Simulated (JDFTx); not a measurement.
# AgI (Fm-3m) in JDFTx: reference runs

How does AgI come out in PBE? The cell is run as given and disturbed.

Program: JDFTx 1.7.0 (patched build). These are calculated values, not measurements. Logs are shortened: lines on timing, memory, paths and dates and some standing lists are left out, and cuts for length are marked. The log counts tension as positive stress, the text compression.

## 1. The structure

It takes space group Fm-3m (No. 225, cubic). Conventional cell: a = 6.169 Å, b = 6.169 Å, c = 6.169 Å, α = 90.00°, β = 90.00°, γ = 90.00°. I (site symmetry m-3m) has 6 Ag at 3.08 Å as nearest neighbours. Ag (site symmetry m-3m) has 6 I at 3.08 Å as nearest neighbours.

Measurements of this composition are mostly on another form, of space group No. 229.

## 2. Single point, PBE

Input file AgI.in:

```
lattice \
    0.0000000000     5.8288602314     5.8288602314 \
    5.8288602314     0.0000000000     5.8288602314 \
    5.8288602314     5.8288602314     0.0000000000
coords-type Lattice
ion I      0.5000000000     0.5000000000     0.5000000000 1
ion Ag     0.0000000000     0.0000000000     0.0000000000 1

ion-species pseudo/I.upf
ion-species pseudo/Ag.upf
elec-cutoff 41
elec-ex-corr gga-PBE
kpoint-folding 8 8 8
elec-smearing Fermi 0.0018374661
elec-n-bands 19
electronic-SCF nIterations 100 energyDiffThreshold 1e-08
electronic-minimize nIterations 30 energyDiffThreshold 1e-7
converge-empty-states yes
forces-output-coords Cartesian

dump-name run.$VAR
dump End Ecomponents EigStats BandEigs Kpoints Forces Stress ElecDensity Dtot KEdensity
```

Potentials or basis: PseudoDojo-SR-PBE-0.5-standard.

Run with:

```console
> jdftx -c 1 -i AgI.in -o AgI.out
```

Output:

```text
*************** JDFTx 1.7.0 (patched build) ***************

[... 9 lines left out ...]
---------- Initializing the Grid ----------
R =
[            0      5.82886      5.82886  ]
[      5.82886            0      5.82886  ]
[      5.82886      5.82886            0  ]
unit cell volume = 396.078
G =
[  -0.538972   0.538972   0.538972  ]
[   0.538972  -0.538972   0.538972  ]
[   0.538972   0.538972  -0.538972  ]
Minimum fftbox size, Smin = [  48  48  48  ]
Chosen fftbox size, S = [  48  48  48  ]

---------- Exchange Correlation functional ----------
Initalized PBE GGA exchange.
Initalized PBE GGA correlation.

---------- Setting up pseudopotentials ----------
Width of ionic core gaussian charges (only for fluid interactions / plotting) set to 0

Reading pseudopotential file 'pseudo/I.upf':
  'I' pseudopotential, 'PBE' functional
  Generated using ONCVPSP code by D. R. Hamann
  7 valence electrons, 2 orbitals, 8 projectors, 1001 radial grid points, with lMax = 3
    5S    l: 0   occupation:  2.0   eigenvalue: -0.639713
    5P    l: 1   occupation:  5.0   eigenvalue: -0.260404
  Core radius for overlap checks: 2.22 bohrs.

Reading pseudopotential file 'pseudo/Ag.upf':
  'Ag' pseudopotential, 'PBE' functional
  Generated using ONCVPSP code by D. R. Hamann
  19 valence electrons, 4 orbitals, 6 projectors, 1001 radial grid points, with lMax = 2
    4S    l: 0   occupation:  2.0   eigenvalue: -3.493089
    4P    l: 1   occupation:  6.0   eigenvalue: -2.152308
    4D    l: 2   occupation: 10.0   eigenvalue: -0.273545
    5S    l: 0   occupation:  1.0   eigenvalue: -0.161880
  Core radius for overlap checks: 1.53 bohrs.

Initialized 2 species with 2 total atoms.

Folded 1 k-points by 8x8x8 to 512 k-points.

---------- Setting up k-points, bands, fillings ----------
Reduced to 29 k-points under symmetry.
Computing the number of bands and number of electrons
Calculating initial fillings.
nElectrons:  26.000000   nBands: 19   nStates: 29

----- Setting up reduced wavefunction bases (one per k-point) -----
average nbasis = 4966.076 , ideal nbasis = 4966.503

---------- Setting up ewald sum ----------
Optimum gaussian width for ewald sums = 2.647367 bohr.
Real space sum over 1331 unit cells with max indices [  5  5  5  ]
Reciprocal space sum over 2197 terms with max indices [  6  6  6  ]

---------- Allocating electronic variables ----------
Initializing wave functions:  linear combination of atomic orbitals
Note: number of bands (19) exceeds available atomic orbitals (14)
I pseudo-atom occupations:   s ( 2 )  p ( 5 )
Ag pseudo-atom occupations:   s ( 2 1 )  p ( 6 )  d ( 10 )
	FillingsUpdate:  mu: +0.301138328  nElectrons: 26.000000
LCAOMinimize: Iter:   0  F: -159.0077120969477846  |grad|_K:  1.079e-03  alpha:  1.000e+00
	FillingsUpdate:  mu: +0.302204096  nElectrons: 26.000000
LCAOMinimize: Iter:   1  F: -159.0115033567784906  |grad|_K:  7.083e-05  alpha:  6.064e-01  linmin: -3.019e-02  cgtest:  3.395e-02
	FillingsUpdate:  mu: +0.301742849  nElectrons: 26.000000
LCAOMinimize: Iter:   2  F: -159.0115238405868183  |grad|_K:  1.806e-06  alpha:  7.787e-01  linmin:  5.825e-02  cgtest: -2.357e-01
	FillingsUpdate:  mu: +0.301747556  nElectrons: 26.000000
LCAOMinimize: Iter:   3  F: -159.0115238555489441  |grad|_K:  5.052e-07  alpha:  9.336e-01  linmin: -3.784e-06  cgtest:  2.170e-01
	FillingsUpdate:  mu: +0.301749616  nElectrons: 26.000000
LCAOMinimize: Iter:   4  F: -159.0115238565383891  |grad|_K:  4.943e-08  alpha:  7.414e-01  linmin: -5.502e-05  cgtest: -1.977e-03
LCAOMinimize: Converged (|Delta F|<1.000000e-06 for 2 iters).

-------- Electronic minimization -----------
Will mix electronic density at each iteration.
	FillingsUpdate:  mu: +0.301749616  nElectrons: 26.000000
	FillingsUpdate:  mu: +0.294273869  nElectrons: 26.000000
SCF: Cycle:  0   F: -159.044083590666361   dF: -3.256e-02   |Residual|: 4.521e-02   |deigs|: 1.133e-01
	FillingsUpdate:  mu: +0.290932390  nElectrons: 26.000000
SCF: Cycle:  1   F: -159.046517390851250   dF: -2.434e-03   |Residual|: 1.969e-02   |deigs|: 7.416e-03
	FillingsUpdate:  mu: +0.288708974  nElectrons: 26.000000
SCF: Cycle:  2   F: -159.047049608915984   dF: -5.322e-04   |Residual|: 4.106e-03   |deigs|: 2.732e-03
	FillingsUpdate:  mu: +0.288913197  nElectrons: 26.000000
SCF: Cycle:  3   F: -159.047058682291151   dF: -9.073e-06   |Residual|: 1.685e-03   |deigs|: 7.616e-04
	FillingsUpdate:  mu: +0.288833681  nElectrons: 26.000000
SCF: Cycle:  4   F: -159.047062561373991   dF: -3.879e-06   |Residual|: 1.176e-03   |deigs|: 1.968e-04
	FillingsUpdate:  mu: +0.288661790  nElectrons: 26.000000
SCF: Cycle:  5   F: -159.047064309380346   dF: -1.748e-06   |Residual|: 9.339e-04   |deigs|: 5.118e-04
	FillingsUpdate:  mu: +0.288692439  nElectrons: 26.000000
SCF: Cycle:  6   F: -159.047065743718321   dF: -1.434e-06   |Residual|: 3.686e-04   |deigs|: 1.668e-04
	FillingsUpdate:  mu: +0.288719104  nElectrons: 26.000000
SCF: Cycle:  7   F: -159.047066293069150   dF: -5.494e-07   |Residual|: 5.919e-05   |deigs|: 9.008e-05
	FillingsUpdate:  mu: +0.288730879  nElectrons: 26.000000
SCF: Cycle:  8   F: -159.047066513864678   dF: -2.208e-07   |Residual|: 1.006e-04   |deigs|: 4.644e-05
	FillingsUpdate:  mu: +0.288725503  nElectrons: 26.000000
SCF: Cycle:  9   F: -159.047066644959983   dF: -1.311e-07   |Residual|: 7.755e-05   |deigs|: 5.454e-05
	FillingsUpdate:  mu: +0.288726932  nElectrons: 26.000000
SCF: Cycle: 10   F: -159.047066702722191   dF: -5.776e-08   |Residual|: 1.057e-04   |deigs|: 2.418e-05
	FillingsUpdate:  mu: +0.288722472  nElectrons: 26.000000
SCF: Cycle: 11   F: -159.047066753277733   dF: -5.056e-08   |Residual|: 4.791e-05   |deigs|: 3.485e-05
	FillingsUpdate:  mu: +0.288720504  nElectrons: 26.000000
SCF: Cycle: 12   F: -159.047066772915286   dF: -1.964e-08   |Residual|: 1.707e-05   |deigs|: 2.616e-05
	FillingsUpdate:  mu: +0.288721636  nElectrons: 26.000000
SCF: Cycle: 13   F: -159.047066781578991   dF: -8.664e-09   |Residual|: 2.801e-05   |deigs|: 1.590e-05
	FillingsUpdate:  mu: +0.288721958  nElectrons: 26.000000
SCF: Cycle: 14   F: -159.047066787998233   dF: -6.419e-09   |Residual|: 3.348e-05   |deigs|: 2.023e-05
SCF: Converged (|Delta E|<1.000000e-08 for 2 iters).

Setting wave functions to eigenvectors of Hamiltonian
Converging empty states (this may take a while):
EmptyStates: None of the convergence criteria satisfied.
|deigs|: 3.937e-04

# Stress tensor in Cartesian coordinates [Eh/a0^3]:
[  7.77231e-06            0            0  ]
[            0  7.77231e-06            0  ]
[            0            0  7.77231e-06  ]

# Ionic positions in lattice coordinates:
ion I   0.500000000000000   0.500000000000000   0.500000000000000 1
ion Ag   0.000000000000000   0.000000000000000   0.000000000000000 1

# Forces in Cartesian coordinates:
force I   0.000000000000000  -0.000000000000000   0.000000000000000 1
force Ag  -0.000000000000000   0.000000000000000   0.000000000000000 1

# Energy components:
   Eewald =      -93.0568889809776039
       EH =       56.3847568196987581
     Eloc =     -160.4867160929901502
      Enl =       -0.0634307021635459
      Exc =      -27.1459431111281191
 Exc_core =        8.9232985497716495
       KE =       56.3978573488884933
-------------------------------------
     Etot =     -159.0470661689005283
       TS =        0.0000006190977115
-------------------------------------
        F =     -159.0470667879982329

IonicMinimize: Iter:   0  F: -159.047066787998233  |grad|_K:        nan
IonicMinimize: None of the convergence criteria satisfied after 0 iterations.

#--- Lowdin population analysis ---
# oxidation-state I -0.347
# oxidation-state Ag +0.445

Dumping 'run.eigStats' ...
	eMin: -3.052648 at state 1 ( [ +0.000000 +0.000000 +0.125000 ] spin 0 )
	HOMO: +0.273480 at state 4 ( [ +0.000000 +0.000000 +0.500000 ] spin 0 )
	mu  : +0.288714
	LUMO: +0.300518 at state 20 ( [ +0.000000 +0.500000 +0.500000 ] spin 0 )
	eMax: +0.758047 at state 20 ( [ +0.000000 +0.500000 +0.500000 ] spin 0 )
	HOMO-LUMO gap: +0.027038
	Optical gap  : +0.082755 at state 0 ( [ +0.000000 +0.000000 +0.000000 ] spin 0 )
WARNING: the last solve of the electrons (or of bands or displaced states from it) ended unconverged.
Done!
[note: mu as printed may lie anywhere between the filled and the empty levels]
```

It took 2.9 min on 1 thread of Arm Neoverse V1, shared host; peak memory 0.2 GiB.

What came out:

```yaml
Free_energy: -4327.8912 eV
Pressure: -0.2 GPa
Band_gap_on_the_k_mesh: 0.74 eV, indirect (least direct gap 2.25 eV)
Loewdin_charges: I -0.35; Ag +0.45 e
```

Caveat: the empty levels aren't tightly converged; spin-orbit coupling is left out, which moves the levels of the heavy elements. A k mesh can miss the band edges.

## 3. Single point, PBE (atoms moved at random, drawn with an rms of 0.05 Å)

AgI.in, as its differences from that of step 2:

```diff
@@ -5,4 +5,4 @@
 coords-type Lattice
-ion I      0.5000000000     0.5000000000     0.5000000000 1
-ion Ag     0.0000000000     0.0000000000     0.0000000000 1
+ion I      0.4902530000     0.5013740000     0.5043050000 1
+ion Ag     0.0158450000    -0.0038630000    -0.0057080000 1
 
@@ -21,2 +21,2 @@
 dump-name run.$VAR
-dump End Ecomponents EigStats BandEigs Kpoints Forces Stress ElecDensity Dtot KEdensity
+dump End Ecomponents EigStats BandEigs Kpoints Forces Stress
```

Potentials or basis: PseudoDojo-SR-PBE-0.5-standard.

Run with:

```console
> jdftx -c 1 -i AgI.in -o AgI.out
```

Run time: 25 min. Hardware: 1 thread of Arm Neoverse V1, shared host; peak memory 1.4 GiB.

Results (log left out):

```
Free energy            : -4327.8893 eV
Pressure               : -0.2 GPa
Largest force          : 0.042 eV/Å
Band gap on the k mesh : 0.74 eV, indirect (least direct gap 2.23 eV)
Loewdin charges        : I -0.35; Ag +0.45 e
```

Forces on the atoms (eV/Å):
```
I   -0.021  0.021  0.029
Ag   0.021 -0.022 -0.028
```

Levels at points of the mesh, in eV from the valence-band top:
```csv
k point,band 9,band 10,band 11,band 12,band 13,band 14,band 15,band 16,band 17,band 18
"(0.00, 0.00, 0.00)",-3.07,-3.07,-1.25,-1.25,-1.25,0.98,8.14,8.19,8.20,9.35
"(0.00, 0.00, 0.50)",-2.87,-2.87,-2.55,-0.02,-0.01,3.44,5.43,5.44,5.83,10.49
"(0.00, 0.50, 0.00)",-2.87,-2.87,-2.55,-0.02,-0.01,3.44,5.43,5.44,5.83,10.49
"(0.00, 0.50, 0.50)",-2.79,-2.79,-2.63,-2.29,-2.28,0.74,5.64,9.20,9.82,9.84
"(0.50, 0.00, 0.00)",-2.87,-2.87,-2.54,0.00,0.00,3.43,5.42,5.42,5.83,10.48
"(0.50, 0.00, 0.50)",-2.79,-2.79,-2.63,-2.29,-2.28,0.74,5.65,9.20,9.82,9.84
"(0.50, 0.50, 0.00)",-2.79,-2.79,-2.63,-2.30,-2.29,0.74,5.65,9.21,9.82,9.83
"(0.50, 0.50, 0.50)",-2.87,-2.87,-2.55,-0.02,-0.01,3.44,5.43,5.44,5.83,10.49
```

Caveat: forces may be off by hundredths of an eV/Å; the empty levels aren't tightly converged; spin-orbit coupling is left out, which moves the levels of the heavy elements.
